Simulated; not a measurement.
SrAg4Sb2: pressure against volume

A database entry relaxed whole under r2SCAN (R-3m):

```
Sr Ag Sb
1.0
     2.37323    1.37018    8.45339
    -2.37323    1.37018    8.45339
     0.00000   -2.74036    8.45339
Sr Ag Sb
1 4 2
Cartesian
  0.0000 0.0000 0.0000
  0.0000 0.0000 3.6304
  0.0000 0.0000 21.7297
  0.0000 0.0000 11.0568
  0.0000 0.0000 14.3033
  0.0000 0.0000 6.4635
  0.0000 0.0000 18.8966
```

The cell was scaled uniformly, its shape held, and the atoms relaxed at each volume with plane-wave PAW DFT (r2SCAN, 500 eV, 8×8×8 Γ-centred mesh, fermi-dirac occupations of width 0.100 eV; no spin, no spin-orbit coupling). One row is withheld.

| volume (Å³/atom) | energy over the lowest (meV/atom) | pressure (GPa) |
| --- | --- | --- |
| 22.148 | 17.9 | 4.26 |
| 22.619 | 7.7 | 2.68 |
| 23.090 | 1.9 | 1.27 |
| 23.561 | 0.0 | 0.02 |
| 24.033 | ? | ? |
| 24.504 | 6.1 | -2.05 |
| 24.975 | 13.4 | -2.92 |

Fit the pressures of the other rows to the third-order Birch-Murnaghan form.

With f = [(V₀/V)^(2/3) − 1]/2 and P = 3B₀f(1 + 2f)^(5/2)[1 + 3(B₀′ − 4)f/2], least squares gives V₀ = 23.57 Å³ an atom, B₀ = 58.4 GPa and B₀′ = 5.1; the rows miss the fit by less than 0.01 GPa. The slope of the energies differs from these pressures by less than 0.05 GPa.

What does the withheld row hold?

The fit gives -1.08 GPa at 24.033 Å³; the run gave -1.08 GPa and 1.5 meV an atom.

Caveats: the shape of the cell was held, so B₀ is an upper bound where the axes differ in stiffness; 0 K, fixed nuclei; the symmetry was kept, and this need not be the phase that is stable at 0 K; one mesh for all volumes; pressure is positive in compression.

Time and hardware: 8 timed runs behind this (inputs of 7 atoms) took 54 s to 1.9 min of wall time each (median 77 s), on 2 threads of AMD EPYC 9R45 (Zen 5). Launch command: `dft run input.yaml --threads 2 --pin off --max-ram 5632MiB --backend cpu --events-out ev --progress --plain --runs-dir out`. The hosts were shared, so the times are rough. The program was a development build.
